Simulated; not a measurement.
Structure relaxation of CaF₂

Method: DFT r2SCAN, scalar-relativistic, plane waves, PAW. Cutoff 500 eV, Γ-centred k mesh, Gaussian smearing, no spin polarisation in the final step.

A relaxed cell is given with its space group left out.

```
CELL_PARAMETERS angstrom
5.92742 0.00000 0.00000
0.00000 3.56195 0.00000
0.00000 0.00000 6.97123
ATOMIC_POSITIONS crystal
Ca 0.24907 0.25000 0.88882
Ca 0.75093 0.75000 0.11118
Ca 0.74907 0.25000 0.61118
Ca 0.25093 0.75000 0.38882
F 0.47879 0.25000 0.16464
F 0.52121 0.75000 0.83536
F 0.97879 0.25000 0.33536
F 0.02121 0.75000 0.66464
F 0.64270 0.75000 0.42613
F 0.35730 0.25000 0.57387
F 0.14270 0.75000 0.07387
F 0.85730 0.25000 0.92613
```

Energies over the elements count from the elements' standard structures at the same level (F₂ as a molecule), with no empirical corrections.

Problem. What space group does it have?

Solution. Pnma (No. 62). Conventional cell: a = 5.927 Å, b = 3.562 Å, c = 6.971 Å. Around Ca lie 7 F at 2.29–2.43 Å and 2 F at 2.73 Å; around F on Wyckoff site c (4 atoms of the primitive cell) lie 3 Ca at 2.36–2.43 Å; around F on Wyckoff site c (4 atoms of the primitive cell) lie 4 Ca at 2.29–2.34 Å and 8 F at 2.66–2.94 Å.

Problem. How far does it lie from the elements in energy?

Solution. -4.210 eV/atom.

Problem. Is it a metal?

Solution. No, the gap on the 4×6×4 mesh is 8.73 eV.

The final run used a 4×6×4 mesh on its 12-atom cell and 0.02 eV smearing.

This form isn't the usual stable structure of the compound.

Cost: 2 runs of about 4.1 core-minutes in all, on Arm Neoverse V2 (shared hosts).